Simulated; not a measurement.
A plane-wave DFT run (scalar-relativistic PAW potentials unless the input names others): input and command.

```yaml
crystal:
  lattice:
    - [0.0, 2.269, 2.269]
    - [2.269, 0.0, 2.269]
    - [2.269, 2.269, 0.0]
  atoms:
    - { symbol: B, position: [0.0, 0.0, 0.0] }
    - { symbol: P, position: [0.75, 0.75, 0.75] }
basis:
  ecutwfc: 420
kpoints:
  mp_grid: { grid: [10, 10, 10] }
hamiltonian:
  xc: pbesol
scf:
  occupations: { method: gaussian, width: 0.05 }
  max_iter: 60
output:
  forces: true
  eigenvalues: true
  stress: true
total_charge: 4
```

```bash
dft run input.yaml --threads 1 --pin off --max-ram 1228MiB --backend cpu --events-out ev --progress --plain --runs-dir out
```

Abridged log:
```
Basis set: ecut = 420 eV, 459 PW (Γ), exchange–correlation on 48×48×48 points (8 copies of the dense FFT grid, shifted against one another)
Bands: 6, of which v1, the nominal top of the filled ones, is band 2 counted from 1 (1 counted from 0)
Symmetry: 24 space group operations
k-points: 47 of 1000 (time reversal used)
SCF iter   1: F=—  HF=-917.973867 eV  |F-HF|=—  |Δ(HF+E_count)|=         —  Δρ=2.51e-2  dr2=1.71e-1  ethr=1.77e-3  ⟨swp⟩=6.5  Hψ=3182  notcnv=0
SCF iter   2: F=—  HF=-917.841997 eV  |F-HF|=—  |Δ(HF+E_count)|=   1.32e-1  Δρ=1.18e-2  dr2=3.80e-2  ethr=1.77e-3  ⟨swp⟩=2.0  Hψ=767  notcnv=0  defer=3
SCF iter   3: F=—  HF=-917.803660 eV  |F-HF|=—  |Δ(HF+E_count)|=   3.83e-2  Δρ=6.92e-4  dr2=1.09e-4  ethr=9.51e-4  ⟨swp⟩=3.1  Hψ=514  notcnv=0  defer=10
SCF iter   4: F=—  HF=-917.803664 eV  |F-HF|=—  |Δ(HF+E_count)|=   4.04e-6  Δρ=1.57e-4  dr2=2.48e-6  ethr=2.72e-6  ⟨swp⟩=2.6  Hψ=461  notcnv=0  defer=10
SCF iter   5: F=—  HF=-917.803667 eV  |F-HF|=—  |Δ(HF+E_count)|=   2.43e-6  Δρ=1.13e-5  dr2=3.17e-8  ethr=6.20e-8  ⟨swp⟩=2.3  Hψ=375  notcnv=0  defer=10
SCF iter   6: F=-917.803667 eV  HF=-917.803667 eV  |F-HF|=1.08e-10  |Δ(HF+E_count)|=   4.08e-9  Δρ=8.95e-7  dr2=1.19e-10  ethr=7.91e-10  ⟨swp⟩=5.0  Hψ=1768  notcnv=0
SCF 1 converged in 6 iterations: F = -917.803667 eV  dr2 = 1.19e-10
SCF converged after 6 iterations
Free energy (F): -917.803667 eV
Harris-Foulkes:  -917.803667 eV  (|F-HF|=1.08e-10)
Internal energy: -917.800859 eV  (E = F + TS)
E sigma→0 (E₀):  -917.802263 eV
Entropy (-TS):   -0.002808 eV (-1.404 meV/atom)
Fermi energy:    4.362747 eV
--- Forces (eV/Å), atoms counted from 1 ---
  atom   1  B      0.00000000     0.00000000     0.00000000
  atom   2  P      0.00000000     0.00000000     0.00000000
--- Stress (GPa, compression-positive) ---
      128.761521       0.000000       0.000000
        0.000000     128.761521       0.000000
        0.000000       0.000000     128.761521
  P = ⅓ Tr σ = 128.7615 GPa (1287.615 kbar)
```

Problem. What should be changed?

Solution. The fault is a net charge on a solid that should be neutral, 4 electrons a cell too few, offset by a uniform background, so that energy and pressure hang on that convention (total_charge: not typed → 4, the first being the value of the sound run). Setting it back cures it. The run converged all the same, with a total energy on another zero, pressure 128.76 GPa (with the neutralising background of the charged cell), largest force 0.000 eV/Å, no gap on the mesh, so convergence alone doesn't show that an input is right. A reference run from the same start on usual settings converged with pressure -1.96 GPa, largest force 0.000 eV/Å, gap on the mesh 1.13 eV.

Two timed runs behind this (inputs of 2 atoms) needed 1.4 s of wall time each, on one thread (processor not recorded). Of these: PBEsol single point, 1.4 s. The program was a development build.
